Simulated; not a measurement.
## Bi2Pd: computed properties

Computed with DFT r2SCAN, scalar-relativistic, plane waves, PAW.

Settings: cutoff 500 eV, Γ-centred mesh 10×10×6 on the computed 6-atom cell, Gaussian smearing of 0.10 eV; no spin polarisation.

The structure is relaxed at this level of theory with its symmetry kept. Whether it is the stable form of this composition wasn't checked.

```xyz
6
Lattice="6.4289 -2.1512 -0.0532 6.4289 2.1512 -0.0532 -1.2915 0.0000 5.5837" Properties=species:S:1:pos:R:3 pbc="T T T"
Bi    1.6649    0.0000    1.7440
Bi    9.9014    0.0000    3.7332
Bi    6.3421    0.0000    4.3815
Bi    5.2242    0.0000    1.0957
Pd    1.7853    0.0000    4.6137
Pd    9.7810    0.0000    0.8635
```

Task: Formation energy from the elements' standard states (uncorrected)?

Result: -0.196 eV/atom.

Task: Density of states at the Fermi level?

Result: 2.05 states/eV per cell.

Task: Löwdin character within 0.5 eV of the Fermi level?

Result: Bi 6p 74 %, Pd 4d 16 %, unprojected 5 %.

Task: Bader charges (e)?

Result: Bi (2 in the cell) 0.34, Bi (2 in the cell) 0.17, Pd (2 in the cell) -0.51.

Spin-orbit coupling is left out, which matters for the bands of heavy elements.

Run times: 3 timed runs behind this took 31 s to 6.6 min of wall time each, on one thread of Intel Xeon 6975P-C (Granite Rapids), where recorded. For example: r2SCAN single point, 6.6 min. Some hosts were shared, and the program was a development build.
